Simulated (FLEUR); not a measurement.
Cr2C:

```
Cr C
1.0
     2.81554    0.00000    0.00000
    -1.40777    2.43833    0.00000
     0.00000    0.00000    4.23092
Cr C
2 1
Direct
  0.33333 0.66667 0.75329
  0.66667 0.33333 0.24671
  0.00000 0.00000 0.50000
```

The cell comes from a database or a generator and needn't be the stable form of this composition.

Base run:

| Quantity | Value |
| --- | --- |
| Program | FLEUR MaX-R8.1 (later development tree) |
| Functional | PBEsol |
| Potentials or basis | all-electron |
| Basis | FLAPW |
| Kmax | 5.13 1/bohr |
| k mesh | 9 × 9 × 5 |
| Occupations | fermi-dirac, width 0.05 eV |
| Spin | collinear spin, ferromagnetic start |
| Starting moments | [3.001, 3.001, 0.0] μB |
| Hubbard terms | Cr d U = 5 eV |

Its results: band gap on the k mesh none (metal or under the smearing width); net moment 4.21 μB per cell; site moments Cr +2.06; C -0.23 μB.

The run is repeated on the same cell with these changes: hubbard terms from Cr d U = 5 eV to Cr d U = 6 eV. What comes out?

Band gap on the k mesh none (metal or under the smearing width); net moment 3.94 μB per cell; site moments Cr +2.02; C -0.28 μB.

Caveats: the U is typed as a test and isn't derived for this compound.

Of two timed runs behind this (PBEsol+U single point; inputs of 3 atoms), the shorter needed 3.3 min of wall time and the longer 4.9 min, on one thread of AMD EPYC 9R45 (Zen 5). Launch command: `inpgen -f crystal.txt -profile fastHighL; fleur_MPI`. The hosts were shared, so the times are rough.
